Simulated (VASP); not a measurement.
# SnS2 in VASP: notebook

The runs below take SnS2 through single point, with PBE+D3(BJ).

All numbers are computed with VASP 6.6.1; they aren't measurements. Logs are shortened: lines on timing, memory, paths and dates and some standing lists are left out, and cuts for length are marked.

### Step 1. The structure

The cell holds a slab with vacuum, 3 atoms: a = 3.669 Å, b = 3.669 Å, c = 31.916 Å, α = 90.00°, β = 90.00°, γ = 120.00°.

### Step 2. Single point, PBE+D3(BJ)

The input, INCAR:

```
PREC = Accurate
ENCUT = 520
EDIFF = 1E-6
ISMEAR = 0
SIGMA = 0.1
LREAL = F
LASPH = T
NELM = 100
ALGO = Fast
ISIF = 2
LWAVE = F
LCHARG = F
LDIPOL = T
IDIPOL = 3
DIPOL = 0.5 0.5 0.500
GGA = PE
IVDW = 12
NBANDS = 20
```

The input, KPOINTS:

```
regular mesh
0
Gamma
  6 6 1
```

The input, POSCAR:

```
SnS2
1.0
    3.6686004725      0.0000000000      0.0000000000
   -1.8343002362      3.1771012055      0.0000000000
    0.0000000000      0.0000000000     31.9155374577
S Sn
2 1
Direct
    0.0000000000      0.0000000000      0.4536625580
    0.6666666667      0.3333333333      0.5463374420
    0.3333333333      0.6666666667      0.5000434188
```

Potentials or basis: VASP PAW PBE potentials, release 64 (S, Sn_d).

Started as:

```bash
$ cat potpaw_PBE.64/S/POTCAR potpaw_PBE.64/Sn_d/POTCAR > POTCAR
$ mpirun -np 1 vasp_std > vasp.out
```

OUTCAR:

```text
PREC = Accurate
   ENCUT = 520
   EDIFF = 1E-6
   ISMEAR = 0
   LREAL = F
   LASPH = T
   NELM = 100
   ISIF = 2
   GGA = PE
   IVDW = 12
 IVDW          = 12

 ion  position               nearest neighbor table
   1  0.000  0.000  0.454-   3 2.58   3 2.58   3 2.58
   2  0.667  0.333  0.546-   3 2.58   3 2.58   3 2.58
   3  0.333  0.667  0.500-   2 2.58   2 2.58   2 2.58   1 2.58   1 2.58   1 2.58

  LATTYP: Found a hexagonal cell.
 ALAT       =     3.6686004725
 C/A-ratio  =     8.6996492796

  Lattice vectors:

 A1 = (   3.6686004725,   0.0000000000,   0.0000000000)
 A2 = (  -1.8343002362,   3.1771012055,   0.0000000000)
 A3 = (   0.0000000000,   0.0000000000,  31.9155374577)

Analysis of symmetry for initial positions (statically):
=====================================================================
 Subroutine PRICEL returns:
 Original cell was already a primitive cell.

 Routine SETGRP: Setting up the symmetry group for a
 hexagonal supercell.

 Subroutine GETGRP returns: Found  6 space group operations
 (whereof  6 operations were pure point group operations)
 out of a pool of 24 trial point group operations.

The static configuration has the point symmetry C_3v.

Analysis of symmetry for dynamics (positions and initial velocities):
=====================================================================
 Subroutine PRICEL returns:
 Original cell was already a primitive cell.

 Routine SETGRP: Setting up the symmetry group for a
 hexagonal supercell.

 Subroutine GETGRP returns: Found  6 space group operations
 (whereof  6 operations were pure point group operations)
 out of a pool of 24 trial point group operations.

The dynamic configuration has the point symmetry C_3v.

 Subroutine INISYM returns: Found  6 space group operations
 (whereof  6 operations are pure point group operations),
 and found     1 'primitive' translations

----------------------------------------------------------------------------------------

                                     Primitive cell

  volume of cell :     371.9920

  direct lattice vectors                    reciprocal lattice vectors
     3.668600473  0.000000000  0.000000000     0.272583512  0.157376164  0.000000000
    -1.834300236  3.177101206  0.000000000     0.000000000  0.314752328  0.000000000
     0.000000000  0.000000000 31.915537458     0.000000000  0.000000000  0.031332701

  length of vectors
     3.668600473  3.668600472 31.915537458     0.314752328  0.314752328  0.031332701

  position of ions in fractional coordinates (direct lattice)
     0.000000000  0.000000000  0.453662558
     0.666666667  0.333333333  0.546337442
     0.333333333  0.666666667  0.500043419

  ion indices of the primitive-cell ions
   primitive index   ion index
                 1           1
                 2           2
                 3           3

----------------------------------------------------------------------------------------

 KPOINTS: regular mesh

Automatic generation of k-mesh.
 Grid dimensions read from file:
 generate k-points for:    6    6    1

 Generating k-lattice:

  Cartesian coordinates                     Fractional coordinates (reciprocal lattice)
     0.045430585  0.026229361  0.000000000     0.166666667  0.000000000  0.000000000
     0.000000000  0.052458721  0.000000000     0.000000000  0.166666667  0.000000000
     0.000000000  0.000000000  0.031332701     0.000000000  0.000000000  1.000000000

  Length of vectors
     0.052458721  0.052458721  0.031332701

  Shift w.r.t. Gamma in fractional coordinates (k-lattice)
     0.000000000  0.000000000  0.000000000

 Subroutine IBZKPT returns following result:
 ===========================================

 Found      7 irreducible k-points:

 Following reciprocal coordinates:
            Coordinates               Weight
  0.000000  0.000000  0.000000      1.000000
  0.166667  0.000000  0.000000      6.000000
  0.333333  0.000000  0.000000      6.000000
  0.500000  0.000000  0.000000      3.000000
  0.166667  0.166667  0.000000      6.000000
  0.333333  0.166667  0.000000     12.000000
  0.333333  0.333333  0.000000      2.000000
   k-points           NKPTS =      7   k-points in BZ     NKDIM =      7   number of bands    NBANDS=     20
   number of dos      NEDOS =    301   number of ions     NIONS =      3
   total plane-waves  NPLWV = 188160
   dimension x,y,z NGX =    28 NGY =   28 NGZ =  240
   dimension x,y,z NGXF=    56 NGYF=   56 NGZF=  480
   ions per type =               2   1
   NGX,Y,Z   is equivalent  to a cutoff of  12.69, 12.69, 12.50 a.u.
   NGXF,Y,Z  is equivalent  to a cutoff of  25.38, 25.38, 25.00 a.u.
 SYSTEM =  unknown system
   PREC   = accura    normal or accurate (medium, high low for compatibility)
   ISTART =      0    job   : 0-new  1-cont  2-samecut
   ICHARG =      2    charge: 1-file 2-atom 10-const
   ISPIN  =      1    spin polarized calculation?
   LNONCOLLINEAR =      F non collinear calculations
   LSORBIT =      F    spin-orbit coupling
   LASPH  =      T    aspherical Exc in radial PAW
   ENCUT  =  520.0 eV  38.22 Ry    6.18 a.u.   6.82  6.82 59.34*2*pi/ulx,y,z
   NELM   =    100;   NELMIN=  2; NELMDL= -5     # of ELM steps
   EDIFF  = 0.1E-05   stopping-criterion for ELM
   LREAL  =      F    real-space projection
   EDIFFG = 0.1E-04   stopping-criterion for IOM
   NSW    =      0    number of steps for IOM
   IBRION =     -1    ionic relax: 0-MD 1-quasi-New 2-CG
   NFREE  =      0    steps in history (QN), initial steepest desc. (CG)
   ISIF   =      2    stress and relaxation
   ISYM   =      2    0-nonsym 1-usesym 2-fastsym
   POTIM  = 0.5000    time-step for ionic-motion
   TEBEG  =    0.0;   TEEND  =   0.0 temperature during run
   PSTRESS=    0.0 pullay stress
   NELECT =      26.0000    total number of electrons
   NUPDOWN=      -1.0000    fix difference up-down
   EMIN   =  10.00;   EMAX   =-10.00  energy-range for DOS
   EFERMI =   0.00;   METHOD = LEGACY
   ISMEAR =     0;   SIGMA  =   0.10  broadening in eV -4-tet -1-fermi 0-gaus
   EFERMI_NEDOS =   21; number of points for ismear=-14 and -15
   IALGO  =     68    algorithm
   IMIX   =      4    mixing-type and parameters
     AMIX     =   0.40;   BMIX     =  1.00
     AMIX_MAG =   1.60;   BMIX_MAG =  1.00
  volume/ion in A,a.u.               =     124.00       836.78
  Fermi-wavevector in a.u.,A,eV,Ry     =   0.674354  1.274345  6.187298  0.454754
  Thomas-Fermi vector in A             =   1.751048
   LORBIT       =      0    0 simple, 1 ext, 2 COOP (PROOUT), +10 PAW based schemes
   GGA     = PE    functional components
   LHFCALC =     F    Hartree Fock is set to
   AEXX    =    0.0000 exact exchange contribution
   IVDW    =    12    specifies the selected vdW correction
   LEPSILON=     F    determine dielectric tensor
   LRPA    =     F    only Hartree local field effects (RPA)
 non-spin polarized calculation
 RMM-DIIS sequential band-by-band and
 Gauss-broadening in eV      SIGMA  =   0.10
  energy-cutoff  :      520.00
  volume of cell :      371.99
 maximum number of plane-waves:     10059
 NGX is ok and might be reduce to    28
   NGX = 13   NGY = 13   NGZ =119

 number of electron      25.9999999 magnetization

 dipolmoment           0.000000      0.000000     -0.000504 electrons x Angstroem

 Free energy of the ion-electron system (eV)
  ---------------------------------------------------
  ext. energy  EPLUGINS =         0.00000000
  ---------------------------------------------------
  free energy    TOTEN  =       -13.20142310 eV

  energy without entropy =      -13.20142310  energy(sigma->0) =      -13.20142310

 E-fermi :  -4.1612     XC(G=0):  -2.0958

 val. band max:       -4.7046902931   @ k =   0.1667   0.0000   0.0000
 cond. band min:      -3.1165363676   @ k =   0.5000   0.0000   0.0000
 fundamental gap:      1.5881539255
 Fermi energy:        -4.1612302343

 k-point     1 :       0.0000    0.0000    0.0000
  band No.  band energies     occupation
      1     -25.4668      2.00000
      2     -25.4668      2.00000
      3     -25.4268      2.00000
      4     -25.4016      2.00000
      5     -25.4016      2.00000
      6     -18.1000      2.00000
      7     -16.3602      2.00000
      8      -9.6005      2.00000
      9      -5.5459      2.00000
     10      -5.1737      2.00000
     11      -5.1737      2.00000
     12      -4.7950      2.00000
     13      -4.7950      2.00000
     14      -2.2556      0.00000
     15      -0.8452      0.00000
     16       0.7667      0.00000
     17       0.7667      0.00000
     18       1.6794      0.00000
     19       1.6890      0.00000
     20       2.1237      0.00000

 k-point     2 :       0.1667    0.0000    0.0000
  band No.  band energies     occupation
      1     -25.4828      2.00000
      2     -25.4527      2.00000
      3     -25.4172      2.00000
      4     -25.4090      2.00000
      5     -25.3999      2.00000
      6     -17.8002      2.00000
      7     -16.1508      2.00000
      8      -9.7205      2.00000
      9      -6.7842      2.00000
     10      -5.8213      2.00000
     11      -5.7638      2.00000
     12      -5.4160      2.00000
     13      -4.7047      2.00000
     14      -1.7428      0.00000
     15       0.0006      0.00000
     16       0.9685      0.00000
     17       1.3466      0.00000
     18       1.9461      0.00000
     19       2.2794      0.00000
     20       2.5640      0.00000

 k-point     3 :       0.3333    0.0000    0.0000
  band No.  band energies     occupation
      1     -25.5203      2.00000
      2     -25.4370      2.00000
      3     -25.4305      2.00000
      4     -25.3858      2.00000
      5     -25.3836      2.00000
      6     -16.9905      2.00000
      7     -15.7503      2.00000
      8     -10.6199      2.00000
      9      -8.3737      2.00000
     10      -6.7085      2.00000
     11      -6.6056      2.00000
     12      -5.2169      2.00000
     13      -4.8577      2.00000
     14      -2.6076      0.00000
     15       0.2652      0.00000
     16       1.5319      0.00000
     17       1.9334      0.00000
     18       2.4316      0.00000
     19       3.0888      0.00000
     20       3.5426      0.00000

 k-point     4 :       0.5000    0.0000    0.0000
  band No.  band energies     occupation
      1     -25.5401      2.00000
      2     -25.4379      2.00000
      3     -25.4354      2.00000
      4     -25.3723      2.00000
      5     -25.3689      2.00000
      6     -16.2727      2.00000
      7     -15.7240      2.00000
      8     -11.3749      2.00000
      9      -8.9938      2.00000
     10      -6.9148      2.00000
     11      -6.7177      2.00000
     12      -5.2028      2.00000
     13      -4.9560      2.00000
     14      -3.1165      0.00000
     15       0.1038      0.00000
     16       1.6502      0.00000
     17       1.6925      0.00000
     18       1.9739      0.00000
     19       4.7944      0.00000
     20       4.9236      0.00000

 k-point     5 :       0.1667    0.1667    0.0000
  band No.  band energies     occupation
      1     -25.5008      2.00000
      2     -25.4488      2.00000
      3     -25.4191      2.00000
      4     -25.4064      2.00000
      5     -25.3834      2.00000
      6     -17.2384      2.00000
      7     -15.8357      2.00000
      8     -10.2445      2.00000
      9      -7.7374      2.00000
     10      -7.3560      2.00000
     11      -5.9658      2.00000
     12      -5.4974      2.00000
     13      -5.0329      2.00000
     14      -1.7985      0.00000
     15       0.8926      0.00000
     16       1.2641      0.00000
     17       1.6612      0.00000
     18       2.6550      0.00000
     19       3.0035      0.00000
     20       3.2072      0.00000

 k-point     6 :       0.3333    0.1667    0.0000
  band No.  band energies     occupation
      1     -25.5193      2.00000
      2     -25.4513      2.00000
      3     -25.4254      2.00000
      4     -25.3882      2.00000
      5     -25.3713      2.00000
      6     -16.3600      2.00000
      7     -15.6310      2.00000
      8     -11.2397      2.00000
      9      -8.6503      2.00000
     10      -7.6468      2.00000
     11      -6.8918      2.00000
     12      -5.5359      2.00000
     13      -5.0534      2.00000
     14      -2.2545      0.00000
     15       1.0742      0.00000
     16       1.4716      0.00000
     17       2.0944      0.00000
     18       2.4537      0.00000
     19       4.1331      0.00000
     20       4.6132      0.00000

 k-point     7 :       0.3333    0.3333    0.0000
  band No.  band energies     occupation
      1     -25.4876      2.00000
      2     -25.4872      2.00000
      3     -25.4012      2.00000
      4     -25.4012      2.00000
      5     -25.3783      2.00000
      6     -15.7794      2.00000
      7     -15.7679      2.00000
      8     -11.5753      2.00000
      9      -8.2368      2.00000
     10      -8.2278      2.00000
     11      -7.8152      2.00000
     12      -5.3420      2.00000
     13      -5.3397      2.00000
     14      -2.0192      0.00000
     15       1.4717      0.00000
     16       1.4763      0.00000
     17       2.8688      0.00000
     18       3.8973      0.00000
     19       4.5411      0.00000
     20       4.5514      0.00000

------------------------ aborting loop because EDIFF is reached ----------------------------------------

 vacuum level on the upper side and lower side of the slab       (xc-potential included)        -0.011        -0.003

 Edisp (eV)   -0.69492

 E8    (eV) :    -0.3048

  FORCE on cell =-STRESS in cart. coord.  units (eV):
  Direction    XX          YY          ZZ          XY          YZ          ZX
  --------------------------------------------------------------------------------------
  -------------------------------------------------------------------------------------
  Total      -0.05265    -0.05265     0.06325    -0.00000     0.00000     0.00000
  in kB      -0.22675    -0.22675     0.27244    -0.00000     0.00000     0.00000
  external pressure =       -0.06 kB  Pullay stress =        0.00 kB

 VOLUME and BASIS-vectors are now :
 -----------------------------------------------------------------------------
  energy-cutoff  :      520.00
  volume of cell :      371.99
      direct lattice vectors                 reciprocal lattice vectors
     3.668600473  0.000000000  0.000000000     0.272583512  0.157376164  0.000000000
    -1.834300236  3.177101206  0.000000000     0.000000000  0.314752328  0.000000000
     0.000000000  0.000000000 31.915537458     0.000000000  0.000000000  0.031332701

 POSITION                                       TOTAL-FORCE (eV/Angst)
 -----------------------------------------------------------------------------------
      0.00000      0.00000     14.47888         0.000000      0.000000     -0.016264
      1.83430      1.05903     17.43665         0.000000      0.000000      0.042618
     -0.00000      2.11807     15.95915        -0.000000      0.000000     -0.026354
 -----------------------------------------------------------------------------------
    total drift:                               -0.000001      0.000000     -0.000103

  FREE ENERGIE OF THE ION-ELECTRON SYSTEM (eV)
  ---------------------------------------------------
  free  energy   TOTEN  =       -13.8963405916 eV

  energy  without entropy=      -13.8963405916  energy(sigma->0) =      -13.89634059

 vacuum level on the upper side and lower side of the slab         2.048         2.056
```

It took 2.7 min on 1 thread of Intel Xeon Platinum 8488C (Sapphire Rapids), shared host; peak memory 0.46 GiB.

What came out:

| Item | Value |
| --- | --- |
| Free energy | -13.8963 eV |
| Largest force | 0.043 eV/Å |
| Band gap on the k mesh | 1.59 eV, indirect (least direct gap 1.84 eV) |
| Dispersion energy per atom | -0.232 eV |

Forces on the atoms (eV/Å):
```
S    0.000  0.000 -0.016
S    0.000  0.000  0.043
Sn   0.000  0.000 -0.026
```

Caveat: spin-orbit coupling is left out, which moves the levels of the heavy elements.

(Continued in part 2 of 2.)
